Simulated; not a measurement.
# FeNi: the cost of one run

Computed with an electronic-structure code (DFT PBE, scalar-relativistic, plane waves, PAW, unless a step's input says otherwise).

1 further run of the same task is left out (set aside as unsound or not needed).

**1. The structure to begin with**

It takes space group P4/mmm (No. 123, tetragonal). The conventional cell has a = 2.533 Å, b = 2.533 Å, c = 3.582 Å, α = 90.00°, β = 90.00°, γ = 90.00°. Around Fe (site symmetry 4/mmm) lie 8 Ni at 2.53 Å and 4 Fe at 2.53 Å. Ni (site symmetry 4/mmm) has 8 Fe at 2.53 Å and 4 Ni at 2.53 Å as nearest neighbours.

Coordinates:

```
CELL_PARAMETERS angstrom
2.53300 0.00000 0.00000
0.00000 2.53300 0.00000
0.00000 0.00000 3.58200
ATOMIC_POSITIONS crystal
Fe 0.00000 0.00000 0.00000
Ni 0.50000 0.50000 0.50000
```

The cell is the deposited one, not relaxed. At PBE, an earlier run found -2.99 GPa for this cell of 11.491 Å³/atom (14×14×10 mesh), no gap, moments in the atoms' spheres Fe 2.67; Ni 0.68 μB.

**2. Exchange couplings, spin waves and anisotropy by the force theorem**

File input.yaml:

```yaml
crystal:
  lattice:
    - [2.5329988685, 0.0, 0.0]
    - [0.0, 2.5329988685, 0.0]
    - [0.0, 0.0, 3.5819983999]
  atoms:
    - { symbol: Fe, position: [0.0, 0.0, 0.0], spin: 2.94 }
    - { symbol: Ni, position: [0.5, 0.5, 0.5], spin: 0.75 }
basis:
  ecutwfc: 420
  ecutrho_ratio: 4
kpoints:
  mp_grid: { grid: [12, 12, 8] }
  band_path:
    path:
      - [[0.0, 0.0, 0.0], [0.0, 0.5, 0.0], [0.5, 0.5, 0.0], [0.0, 0.0, 0.0], [0.0, 0.0, 0.5], [0.0, 0.5, 0.5], [0.5, 0.5, 0.5], [0.0, 0.0, 0.5]]
      - [[0.0, 0.5, 0.0], [0.0, 0.5, 0.5]]
      - [[0.5, 0.5, 0.0], [0.5, 0.5, 0.5]]
    npoints: 6
hamiltonian:
  xc: pbe
scf:
  occupations: { method: gaussian, width: 0.05 }
  lower_state_search: "off"
output:
  forces: true
  stress: true
  eigenvalues: true
  populations: true
  eigenstates:
    nscf_kmesh: { grid: [12, 12, 8] }
    top_band: c38
    exchange_couplings: { magnetic: [{ site: 0 }, { site: 1 }] }
    magnetocrystalline_anisotropy: {}
magnetization:
  spin_polarized: true
checkpoint:
  read: start.run
  write: ck
  compress: false
  write_wavefunctions: false
  write_every: 100000
```

The run starts from a saved state of the same cell, the folder start.run.

Launch:

```console
$ dft run input.yaml --threads 4 --pin off --max-ram 9216MiB --backend cpu --events-out ev --progress --plain --runs-dir out
```

**Question.** How long does this run take on 4 threads of Intel Xeon 6975P-C (Granite Rapids), shared host, and how much memory does it need?

About 81 s, with a peak of 1.1 GiB.
